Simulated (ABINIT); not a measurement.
Here is an ABINIT 10.8.3 (patched build) calculation.

run.abi

```
# Pseudopotentials
pp_dirpath "./"
pseudos "Co_ONCV_PBE-1.2.upf, Ti_ONCV_PBE-1.2.upf"

# Structure
acell 3*1.0 Angstrom
rprim
     3.5710000000     0.0000000000     0.0000000000
     0.0000000000     3.5710000000     0.0000000000
     0.0000000000     0.0000000000     3.5710000000
ntypat 2
znucl 27 22
natom 4
typat 1 1 1 2
xred
     0.5000000000     0.5000000000     0.0000000000
     0.5000000000     0.0000000000     0.5000000000
     0.0000000000     0.5000000000     0.5000000000
     0.0000000000     0.0000000000     0.0000000000

# Plane-wave basis
ecut 30.0

# k points
kptopt 1
ngkpt 5 5 5
nshiftk 1
shiftk 0.0 0.0 0.0

# Exchange and correlation
ixc 11

# Bands and occupations
nband 40
occopt 3
tsmear 0.05 eV

# Spin
nsppol 2
spinat
     0.0000000000     0.0000000000     2.0000000000
     0.0000000000     0.0000000000     2.0000000000
     0.0000000000     0.0000000000     2.0000000000
     0.0000000000     0.0000000000     1.0000000000

# SCF cycle
nstep 100
tolvrs 1.0e-10

# Output
iomode 3
prtwf 0
prtden 0
prteig 0
prtebands 0
prtvol 2
```

Potentials or basis: SG15 NC PBE v1.2.

Launch:

```bash
$ abinit run.abi > log 2>&1
```

(1) Estimate the pressure.

(2) Predict the net moment.

(3) What does it give for the site moments?

## Answers

(1) 6.3 GPa.

(2) 2.42 μB per cell.

(3) Co +1.06; Ti -0.40 μB.

Caveat: small starting moments can end in a higher magnetic state in this program.

A run of the PBE single point behind this (4 atoms in its input) took 1.8 min (wall time) on one thread of Arm Neoverse V1. The host was shared with other jobs.
